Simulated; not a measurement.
# CuO (P4/mmm): a series of runs

Runs on CuO. Level: PBE. Tasks: relaxation of cell and atoms.

Program: an electronic-structure code. These are calculated values, not measurements. Logs are shortened: lines on timing, memory, paths and dates and some standing lists are left out, and cuts for length are marked.

## Step 1: The structure

Symmetry: P4/mmm, No. 123, tetragonal system. The conventional cell has a = 4.161 Å, b = 4.161 Å, c = 3.888 Å, α = 90.00°, β = 90.00°, γ = 90.00°. Cu (site symmetry mmm) has 4 O at 1.94 to 2.08 Å as nearest neighbours. Cu (site symmetry 4/mmm) is surrounded by 6 O at 1.94 to 2.08 Å. O (site symmetry 4/mmm) is surrounded by 6 Cu at 1.94 to 2.08 Å. Around O (site symmetry mmm) lie 4 Cu at 1.94 to 2.08 Å.

Measurements of this composition are mostly on another form, of space group No. 15.

## Step 2: Relaxation of cell and atoms, PBE

Input file input.yaml:

```yaml
crystal:
  lattice:
    - [4.160937, 0.0, 0.0]
    - [0.0, 4.160937, 0.0]
    - [0.0, 0.0, 3.887643]
  atoms:
    - { symbol: Cu, position: [0.5, 0.0, 0.5] }
    - { symbol: Cu, position: [0.0, 0.5, 0.5] }
    - { symbol: Cu, position: [0.0, 0.0, 0.0] }
    - { symbol: O, position: [0.0, 0.0, 0.5] }
    - { symbol: O, position: [0.5, 0.0, 0.0] }
    - { symbol: O, position: [0.0, 0.5, 0.0] }
hamiltonian:
  xc: pbe
  pseudopotentials: { kind: paw }
kpoints:
  mp_grid: { grid: [7, 7, 7] }
scf:
  occupations: { method: fermi_dirac, width: 0.05 }
output:
  forces: true
  stress: true
  eigenvalues: true
relax:
  f_tol: 0.01
  max_steps: 40
  cell: { stress_tol: 0.05 }
```

Potentials or basis: built-in PAW.

Run with:

```bash
$ dft run input.yaml --threads 2 --pin off --max-ram 5632MiB --backend cpu --events-out ev --progress --plain --runs-dir out
```

The log of the run:

```text
Warning: RAYON_NUM_THREADS=2 ignored (pool sized by the plan → 2); use --threads N
Engine: dft, aarch64-unknown-linux-gnu
Pseudopotentials: kind: paw
Pseudopotential: Cu, paw, valence charge 19, recommended cutoff 420 eV (normal), Cu.paw
Pseudopotential: O, paw, valence charge 6, recommended cutoff 420 eV (normal), O.paw
Functional definition: PBE
  parameter kappa = 0.804
  parameter beta = 0.06672455060314922
  exchange = pbe_x(kappa = kappa, mu = beta*pi^2/3)
  correlation = pbe_c(beta = beta)
Crystal: 6 atoms, lattice volume = 67.308 Å³
Basis set: ecut = 420 eV, 1309 PW (Γ), exchange–correlation on 60×60×54 points (8 copies of the dense FFT grid, shifted against one another)
Bands: 45, of which v1, the nominal top of the filled ones, is band 38 counted from 1 (37 counted from 0)
Symmetry: 16 space group operations
Space group: P4/mmm (ITA 123), of the structure as read, at distance tolerance 4.1e-5 Å
k-points: 40 of 343
Non-local potential: Cu, projectors of the file, l = 0: 3, l = 1: 2, l = 2: 3, l = 3: 1
Non-local potential: O, projectors of the file, l = 0: 2, l = 1: 2, l = 2: 1
PAW form: soft (Blöchl's): semilocal exchange-correlation on the pseudo side does not see the compensation charge
PAW one-centre angular grid: Cu, 590 points (default); XC on 64 Gauss nodes
PAW one-centre angular grid: O, 110 points (default); XC on 64 Gauss nodes
Initial density: superposition of atomic densities (neutral atoms: chi_scale 0, normalization atom), corrected by the library's trained network
Initial wavefunctions: pseudopotential atomic-orbital guess
Functional: x = pbe(κ = 0.804, μ = 0.2195149727645171), c = pbe(β = 0.06672455060314922)
SCF iter   1: F=—  HF=-21572.179108 eV  |F-HF|=—  |Δ(HF+E_count)|=         —  Δρ=7.13e-3  dr2=2.94e-2  ethr=1.77e-3  ⟨swp⟩=6.1  Hψ=6403  notcnv=0  defer=5
preconditioner: auto → LDOS  [metal: Δε(μ)=0.016 eV  Ē_g=11.036 eV  σ=0.050 eV  W_gap=0.08  n_scr=26 (ndim 8)  ℏωp=32.3 eV  f_vac=0.127  D(μ)=3.55/eV (n_scr^D=30)  β→1.0]
SCF iter   2: F=—  HF=-21572.177680 eV  |F-HF|=—  |Δ(HF+E_count)|=   1.43e-3  Δρ=2.45e-3  dr2=2.02e-3  ethr=3.92e-5  ⟨swp⟩=2.0  Hψ=3042  notcnv=0  defer=65
SCF iter   3: F=—  HF=-21572.178759 eV  |F-HF|=—  |Δ(HF+E_count)|=   1.08e-3  Δρ=3.48e-3  dr2=4.73e-3  ethr=2.69e-6  ⟨swp⟩=2.0  Hψ=3362  notcnv=0  defer=65
SCF iter   4: F=—  HF=-21572.177560 eV  |F-HF|=—  |Δ(HF+E_count)|=   1.20e-3  Δρ=4.28e-4  dr2=1.10e-4  ethr=2.69e-6  ⟨swp⟩=2.0  Hψ=3107  notcnv=0  defer=65
SCF iter   5: F=—  HF=-21572.177557 eV  |F-HF|=—  |Δ(HF+E_count)|=   3.52e-6  Δρ=1.36e-4  dr2=9.66e-6  ethr=1.47e-7  ⟨swp⟩=2.4  Hψ=2494  notcnv=0  defer=65
SCF iter   6: F=—  HF=-21572.177472 eV  |F-HF|=—  |Δ(HF+E_count)|=   8.43e-5  Δρ=3.77e-5  dr2=8.26e-7  ethr=1.29e-8  ⟨swp⟩=2.1  Hψ=2779  notcnv=0  defer=65
[... 102 lines left out ...]
E sigma→0 (E₀):  -21572.172095 eV
Entropy (-TS):   -0.033262 eV (-5.544 meV/atom)
Fermi energy:    9.658305 eV
--- Per-component energies (eV) ---
  E_band       = -1441.009898
  E_kinetic    = 1410.678517
  E_local      = -16248.351458  (includes V_loc(G=0)·N_el)
  E_nonlocal   = 1322.842294
  E_hartree    = 7078.694443
  E_xc         = -483.620642
  E_vxc        = -620.649146  (∫ρ·V_xc dr)
  E_paw        = -5463.276009  (= ΣΔE_a)
  E_vpaw       = -1462.926825  (= ΣTr[D̂ρ^β])
  E_aug_tail   = 0.007964  (compensation charges beyond the density's cutoff)
  E_ewald      = -9189.130573
  E_smearing   = -0.033262  (= −TS)
  E_closure    = -0.000000  (closes the sum)
  Σ components = -21572.188726   (vs F -21572.188726, Δ=0.00e0)
--- Forces (eV/Å), atoms counted from 1 ---
  atom   1  Cu    -0.00000000    -0.00000000     0.00000000
  atom   2  Cu    -0.00000000    -0.00000000     0.00000000
  atom   3  Cu     0.00000000     0.00000000     0.00000000
  atom   4  O      0.00000000    -0.00000000     0.00000000
  atom   5  O      0.00000000     0.00000000     0.00000000
  atom   6  O     -0.00000000     0.00000000     0.00000000
  max |Σ_I F_I| component: 1.80e-29 eV/Å
--- Stress (GPa, compression-positive) ---
        0.022364       0.000000      -0.000000
        0.000000       0.022364       0.000000
       -0.000000       0.000000      -0.012968
  P = ⅓ Tr σ = 0.0106 GPa (0.106 kbar)
--- Band table (eV; the first three rows and the last of 40) ---
  k-point 0: bands = ["-102.9156", "-102.4366", "-102.4359", "-60.3894", "-60.2364", "-60.2364", "-59.9766", "-59.9757", "-59.8557", "-59.8557", "-59.6320", "-59.6320", "-10.0196", "-8.0812", "-7.7189", "3.8690", "3.9940", "3.9940", "6.4008", "6.4391", "6.4391", "6.7609", "6.7813", "6.8604", "6.9839", "6.9839", "7.3676", "7.3741", "7.4864", "7.6513", "7.6513", "7.9162", "7.9272", "7.9272", "8.1462", "8.1462", "8.1467", "8.2143", "8.2894", "10.9813", "15.6119", "17.0127", "18.3116", "18.3116", "20.6177"]
  k-point 1: bands = ["-102.9156", "-102.4366", "-102.4359", "-60.3894", "-60.2364", "-60.2364", "-59.9767", "-59.9756", "-59.8558", "-59.8558", "-59.6320", "-59.6320", "-9.9494", "-8.0855", "-7.6754", "3.5674", "4.0130", "4.0130", "5.7098", "5.7699", "5.9753", "5.9753", "6.8139", "6.9140", "7.2508", "7.2508", "7.4556", "7.4609", "7.4697", "7.4697", "7.8830", "7.9012", "8.0123", "8.0123", "8.1470", "8.4441", "8.5716", "8.5716", "8.6962", "11.6895", "15.9495", "17.4577", "18.0997", "18.0997", "19.9292"]
  k-point 2: bands = ["-102.9155", "-102.4367", "-102.4359", "-60.3894", "-60.2363", "-60.2363", "-59.9768", "-59.9757", "-59.8558", "-59.8558", "-59.6320", "-59.6320", "-9.7776", "-8.1084", "-7.5749", "3.0700", "4.0801", "4.0801", "4.5198", "4.7431", "5.3986", "5.3986", "6.9026", "6.9217", "6.9217", "6.9585", "7.3711", "7.5289", "7.8175", "7.8175", "7.8605", "8.1475", "8.2528", "8.3179", "8.3179", "8.7139", "9.1096", "9.1096", "9.3127", "13.1670", "16.6445", "17.6279", "17.6279", "18.6230", "19.1772"]
  k-point 39: bands = ["-102.9156", "-102.4363", "-102.4363", "-60.3896", "-60.2365", "-60.2365", "-59.9761", "-59.9760", "-59.8600", "-59.8514", "-59.6361", "-59.6282", "-9.4255", "-7.7355", "-7.7016", "1.9223", "2.5350", "2.5443", "4.3872", "4.4322", "4.4506", "4.7422", "5.0543", "7.0224", "7.4330", "7.4796", "7.6315", "7.6984", "7.7008", "7.8521", "8.2932", "8.4754", "8.5980", "9.2349", "9.7504", "10.6114", "10.6788", "10.7635", "10.7643", "12.0412", "16.4089", "17.6319", "17.6859", "18.6537", "18.6631"]
--- Relaxed structure (6 steps of the walk, 6 accepted, 2 SCFs on fresh bases) ---
  F+E_penalty+E_count = -21572.18872635 eV   max|allowed force component| = 2.224e-29 eV/Å   (the final SCF, on the basis selected at the relaxed cell)
  cell:  # Å, volume = 68.8783 Å³
    - [4.223144727210864, -7.116775439692494e-33, -4.161720596379627e-33]
    - [-3.9647088089636374e-33, 4.223144727210864, 1.1327739454181824e-33]
    - [-3.106101486567009e-33, 1.0583723568723533e-33, 3.861982885743117]
  atoms:
    - { symbol: Cu, position: [0.5, 2.4453816774245e-35, 0.5] }
    - { symbol: Cu, position: [2.16860473822233e-34, 0.5, 0.5] }
    - { symbol: Cu, position: [-2.6977500009925133e-34, -7.458188110444447e-36, -4.1283153322532354e-36] }
    - { symbol: O, position: [1.8874536470286067e-34, -2.644266693703029e-35, 0.5] }
    - { symbol: O, position: [0.5, 4.2624675079691594e-35, 2.0641576661266095e-35] }
    - { symbol: O, position: [-1.8461887729124868e-34, 0.5, -4.128315332253215e-36] }
```

Wall time 34 s (2 threads of Arm Neoverse V1, shared host); peak memory 0.41 GiB.

What came out:

```yaml
Free_energy: -21572.1887 eV
Relaxed_volume: 11.48 Å³/atom
Relaxed_cell: a = 4.223 Å, b = 4.223 Å, c = 3.862 Å, α = 90.00°, β = 90.00°, γ = 90.00°
Space_group_after_relaxing_to_0.05_Å: P4/mmm (No. 123)
Energy_gained_by_relaxing: 1.9 meV/atom
Ionic_steps: 8
Pressure_after_relaxing: 0.0 GPa
Band_gap_on_the_k_mesh: none (metal or under the smearing width)
```

Step by step:
```tsv
step	energy change (eV)	largest force (eV/Å)	volume (Å³)
1	0.0000	0.0000	67.31
2	-0.0026	0.0000	67.76
3	-0.0038	0.0000	68.51
4	-0.0042	0.0000	68.72
5	-0.0042	0.0000	68.72
6	-0.0111	0.0000	68.72
7	-0.0106	0.0000	68.88
8	-0.0113	0.0000	68.88
```

Final structure:
```
Cu O
1.0
     4.22314    0.00000    0.00000
     0.00000    4.22314    0.00000
     0.00000    0.00000    3.86198
Cu O
3 3
Direct
  0.50000 0.00000 0.50000
  0.00000 0.50000 0.50000
  0.00000 0.00000 0.00000
  0.00000 0.00000 0.50000
  0.50000 0.00000 0.00000
  0.00000 0.50000 0.00000
```

Levels at points of the mesh, in eV from the Fermi level:
```
           k point  band 36  band 37  band 38  band 39  band 40  band 41
(0.00, 0.00, 0.00)    -1.51    -1.51    -1.44    -1.37     1.32     5.95
```

Caveat: the plane-wave basis is chosen anew once the cell has moved, so the energies of steps on either side of that aren't comparable; the pressure holds a Pulay correction of +0.6 GPa for the finite cutoff; an odd number of electrons without spin polarisation forces a metal; a magnetic or distorted state may lie lower; the run has no spin polarisation; semilocal functionals often make such compounds metallic where correlation or magnetic order opens a gap, which also shifts bond lengths. With open d or f shells a metallic result of PBE can be an artefact of self-interaction; +U or a hybrid may open a gap.

## Step 3: Relaxation of cell and atoms, PBE, target pressure 2 GPa, at which the enthalpy is minimised

Edit input.yaml of step 2 so:

```diff
@@ -26,2 +26,2 @@
   max_steps: 40
-  cell: { stress_tol: 0.05 }
+  cell: { stress_tol: 0.05, p_target: 2.0 }
```

Potentials or basis: built-in PAW.

Run with:

```bash
$ dft run input.yaml --threads 2 --pin off --max-ram 5632MiB --backend cpu --events-out ev --progress --plain --runs-dir out
```

Run time: 20 s. Hardware: 2 threads of Arm Neoverse V1, shared host; peak memory 0.4 GiB.

Results (log left out):

- Free energy: -21572.1796 eV
- Relaxed volume: 11.24 Å³/atom
- Relaxed cell: a = 4.172 Å, b = 4.172 Å, c = 3.872 Å, α = 90.00°, β = 90.00°, γ = 90.00°
- Space group after relaxing (to 0.05 Å): P4/mmm (No. 123)
- Energy change on relaxing (the enthalpy is what falls): -0.3 meV/atom
- Ionic steps: 5
- Pressure after relaxing: 2.0 GPa
- Band gap on the k mesh: none (metal or under the smearing width)

The path:
```
step  energy change (eV)  largest force (eV/Å)  volume (Å³)
   1              0.0000                0.0000        67.31
   2              0.0000                0.0000        67.29
   3             -0.0012                0.0000        67.35
   4             -0.0017                0.0000        67.41
   5             -0.0021                0.0000        67.41
```

Final structure:
```
CELL_PARAMETERS angstrom
4.17232 0.00000 0.00000
0.00000 4.17232 0.00000
0.00000 0.00000 3.87241
ATOMIC_POSITIONS crystal
Cu 0.50000 0.00000 0.50000
Cu 0.00000 0.50000 0.50000
Cu 0.00000 0.00000 0.00000
O 0.00000 0.00000 0.50000
O 0.50000 0.00000 0.00000
O 0.00000 0.50000 0.00000
```

Levels at points of the mesh, in eV from the Fermi level:
| k point | band 36 | band 37 | band 38 | band 39 | band 40 | band 41 |
| --- | --- | --- | --- | --- | --- | --- |
| (0.00, 0.00, 0.00) | -1.50 | -1.50 | -1.47 | -1.38 | 1.31 | 6.05 |

Caveat: the plane-wave basis is chosen anew once the cell has moved, so the energies of steps on either side of that aren't comparable; the pressure holds a Pulay correction of +0.7 GPa for the finite cutoff; an odd number of electrons without spin polarisation forces a metal; a magnetic or distorted state may lie lower; the run has no spin polarisation; semilocal functionals often make such compounds metallic where correlation or magnetic order opens a gap, which also shifts bond lengths. With open d or f shells a metallic result of PBE can be an artefact of self-interaction; +U or a hybrid may open a gap.

## Step 4: Relaxation of cell and atoms, PBE, target pressure 5 GPa, at which the enthalpy is minimised

Edit input.yaml of step 3 so:

```diff
@@ -23,2 +23,6 @@
   eigenvalues: true
+  write_density: true
+  write_potential: true
+  elf: true
+  volumetric_format: npy
 relax:
@@ -26,2 +30,2 @@
   max_steps: 40
-  cell: { stress_tol: 0.05, p_target: 2.0 }
+  cell: { stress_tol: 0.05, p_target: 5.0 }
```

Run with:

```bash
$ dft run input.yaml --threads 2 --pin off --max-ram 5632MiB --backend cpu --events-out ev --progress --plain --runs-dir out
```

Wall time 34 s (2 threads of Arm Neoverse V1, shared host); peak memory 0.4 GiB.

The run converged. Its results:

```yaml
Free_energy: -21572.1423 eV
Relaxed_volume: 10.95 Å³/atom
Relaxed_cell: a = 4.115 Å, b = 4.115 Å, c = 3.879 Å, α = 90.00°, β = 90.00°, γ = 90.00°
Space_group_after_relaxing_to_0.05_Å: P4/mmm (No. 123)
Energy_change_on_relaxing_the_enthalpy_is_what_falls: +5.9 meV/atom
Ionic_steps: 8
Pressure_after_relaxing: 5.0 GPa
Band_gap_on_the_k_mesh: none (metal or under the smearing width)
```

The path:
| step | energy change (eV) | largest force (eV/Å) | volume (Å³) |
| --- | --- | --- | --- |
| 1 | 0.0000 | 0.0000 | 67.31 |
| 2 | 0.0088 | 0.0000 | 66.58 |
| 3 | 0.0261 | 0.0000 | 65.79 |
| 4 | 0.0265 | 0.0000 | 65.77 |
| 5 | 0.0271 | 0.0000 | 65.75 |
| 6 | 0.0329 | 0.0000 | 65.75 |
| 7 | 0.0350 | 0.0000 | 65.67 |
| 8 | 0.0352 | 0.0000 | 65.67 |

Final structure:
```
Cu O
1.0
     4.11490    0.00000    0.00000
     0.00000    4.11490    0.00000
     0.00000    0.00000    3.87851
Cu O
3 3
Direct
  0.50000 0.00000 0.50000
  0.00000 0.50000 0.50000
  0.00000 0.00000 0.00000
  0.00000 0.00000 0.50000
  0.50000 0.00000 0.00000
  0.00000 0.50000 0.00000
```

Levels at points of the mesh, in eV from the Fermi level:
```tsv
k point	band 35	band 36	band 37	band 38	band 39	band 40	band 41	band 42
(0.00, 0.00, 0.00)	-1.56	-1.51	-1.51	-1.49	-1.38	1.31	6.20	7.69
```

Caveat: the plane-wave basis is chosen anew once the cell has moved, so the energies of steps on either side of that aren't comparable; the pressure holds a Pulay correction of +0.7 GPa for the finite cutoff; an odd number of electrons without spin polarisation forces a metal; a magnetic or distorted state may lie lower; the run has no spin polarisation; semilocal functionals often make such compounds metallic where correlation or magnetic order opens a gap, which also shifts bond lengths. With open d or f shells a metallic result of PBE can be an artefact of self-interaction; +U or a hybrid may open a gap.

## Step 5: Relaxation of cell and atoms, PBE, target pressure 10 GPa, at which the enthalpy is minimised

Edit input.yaml of step 4 so:

```diff
@@ -30,2 +30,2 @@
   max_steps: 40
-  cell: { stress_tol: 0.05, p_target: 5.0 }
+  cell: { stress_tol: 0.05, p_target: 10.0 }
```

Run with:

```bash
$ dft run input.yaml --threads 2 --pin off --max-ram 5632MiB --backend cpu --events-out ev --progress --plain --runs-dir out
```

Wall time 36 s (2 threads of Arm Neoverse V1, shared host); peak memory 0.41 GiB.

The run converged. Its results:

```
Free energy                                            : -21572.0371 eV
Relaxed volume                                         : 10.57 Å³/atom
Relaxed cell                                           : a = 4.042 Å, b = 4.042 Å, c = 3.880 Å, α = 90.00°, β = 90.00°, γ = 90.00°
Space group after relaxing (to 0.05 Å)                 : P4/mmm (No. 123)
Energy change on relaxing (the enthalpy is what falls) : +23.4 meV/atom
Ionic steps                                            : 8
Pressure after relaxing                                : 10.0 GPa
Band gap on the k mesh                                 : none (metal or under the smearing width)
```

Step by step:
| step | energy change (eV) | largest force (eV/Å) | volume (Å³) |
| --- | --- | --- | --- |
| 1 | 0.0000 | 0.0000 | 67.31 |
| 2 | 0.0373 | 0.0000 | 65.42 |
| 3 | 0.1252 | 0.0000 | 63.48 |
| 4 | 0.1208 | 0.0000 | 63.52 |
| 5 | 0.1204 | 0.0000 | 63.52 |
| 6 | 0.1324 | 0.0000 | 63.52 |
| 7 | 0.1398 | 0.0000 | 63.39 |
| 8 | 0.1404 | 0.0000 | 63.39 |

Final structure:
```cif
data_structure
_symmetry_space_group_name_H-M 'P 1'
_symmetry_Int_Tables_number 1
_cell_length_a 4.0420
_cell_length_b 4.0420
_cell_length_c 3.8800
_cell_angle_alpha 90.000
_cell_angle_beta 90.000
_cell_angle_gamma 90.000
_cell_volume 63.39
loop_
_atom_site_label
_atom_site_type_symbol
_atom_site_fract_x
_atom_site_fract_y
_atom_site_fract_z
_atom_site_occupancy
Cu1 Cu 0.50000 0.00000 0.50000 1
Cu2 Cu 0.00000 0.50000 0.50000 1
Cu3 Cu 0.00000 0.00000 0.00000 1
O1 O 0.00000 0.00000 0.50000 1
O2 O 0.50000 0.00000 0.00000 1
O3 O 0.00000 0.50000 0.00000 1
```

Levels at points of the mesh, in eV from the Fermi level:
```
           k point  band 35  band 36  band 37  band 38  band 39  band 40  band 41  band 42
(0.00, 0.00, 0.00)    -1.61    -1.53    -1.53    -1.53    -1.39     1.33     6.41     7.97
```

Caveat: the plane-wave basis is chosen anew once the cell has moved, so the energies of steps on either side of that aren't comparable; the pressure holds a Pulay correction of +0.7 GPa for the finite cutoff; an odd number of electrons without spin polarisation forces a metal; a magnetic or distorted state may lie lower; the run has no spin polarisation; semilocal functionals often make such compounds metallic where correlation or magnetic order opens a gap, which also shifts bond lengths.

[end of part 1 of 2]
